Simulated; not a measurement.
**RbTh₃F₁₃: a ladder of calculations**

Cell of run 1: a refined structure from the COD, ions relaxed with PBE at fixed cell.

```cif
data_RbTh3F13
_symmetry_space_group_name_H-M 'Pmc2_1'
_symmetry_Int_Tables_number 26
_cell_length_a 8.1805
_cell_length_b 7.4378
_cell_length_c 8.6594
_cell_angle_alpha 90.000
_cell_angle_beta 90.000
_cell_angle_gamma 90.000
loop_
_atom_site_label
_atom_site_type_symbol
_atom_site_symmetry_multiplicity
_atom_site_Wyckoff_symbol
_atom_site_fract_x
_atom_site_fract_y
_atom_site_fract_z
Rb Rb 2 a 0.0000 0.3954 0.2194
Th3 Th 2 b 0.5000 0.6082 0.4129
Th5 Th 4 c 0.7534 0.8968 0.0782
F9 F 2 a 0.0000 0.0643 0.0647
F11 F 2 b 0.5000 0.8632 0.2354
F13 F 4 c 0.7578 0.6758 0.2696
F17 F 4 c 0.8043 0.9509 0.8160
F21 F 2 b 0.5000 0.8994 0.9540
F23 F 2 a 0.0000 0.7266 0.0446
F25 F 4 c 0.6741 0.1966 0.0493
F29 F 4 c 0.3032 0.3867 0.4556
F33 F 2 b 0.5000 0.5325 0.6775
```

One atom of each set is listed.

All runs are DFT with the program (plane waves and PAW, scalar-relativistic unless spin–orbit coupling is named, Γ-centred meshes, Fermi–Dirac smearing where given) in this cell.

Run 1: PBE, atoms relaxed; 420 eV, 3×3×3 k-points, smearing 0.02 eV.
Run 2: r2SCAN, at the relaxed atoms; 500 eV, 3×3×3 k-points, smearing 0.02 eV.
Run 3: PBE, at the relaxed atoms; 350 eV, 3×3×3 k-points, smearing 0.02 eV; this cutoff lies below the one recommended for these PAW files.

```json
{"run": "1", "Th3 V_zz (η)": "-18.19 (0.36)", "Th5 V_zz (η)": "-13.13 (0.98)", "F17 V_zz (η)": "5.61 (0.24)", "F29 V_zz (η)": "5.16 (0.30)", "F33 V_zz (η)": "5.96 (0.20)"}
{"run": "2", "Th3 V_zz (η)": "-18.71 (0.38)", "Th5 V_zz (η)": "-13.35 (0.97)", "F17 V_zz (η)": "5.37 (0.25)", "F29 V_zz (η)": "4.89 (0.30)", "F33 V_zz (η)": "5.72 (0.23)"}
{"run": "3", "Th3 V_zz (η)": "?", "Th5 V_zz (η)": "?", "F17 V_zz (η)": "?", "F29 V_zz (η)": "?", "F33 V_zz (η)": "?"}
```

V_zz in 10²¹ V/m²; 5 of the 12 sets of like atoms are followed.

Q: Estimate the row of run 3.

A: Th3: -18.18 (0.36); Th5: -13.13 (0.98); F17: 5.53 (0.24); F29: 5.08 (0.30); F33: 5.87 (0.20). It lies nearest to run 1, from whose tensors on these sites it differs by 0.10 at most (largest principal value of the difference, on F33). Taken one at a time, the functional (r2SCAN with its higher cutoff) moves the tensors on these sites by up to 0.54 (largest principal value of the change, on Th3), the cutoff by 0.10 (F33).

Leaving out spin–orbit coupling shifts gradients on Th by tens of per cent.

Run times: 3 timed runs behind this (inputs of 34 atoms) took 2.4 to 8.7 min of wall time each, on one thread of Arm Neoverse V1. Launch command: `dft run input.yaml --threads 1 --pin off --max-ram 3072MiB --backend cpu --events-out ev --progress --plain --runs-dir out`. The hosts were shared, and the program was a development build.
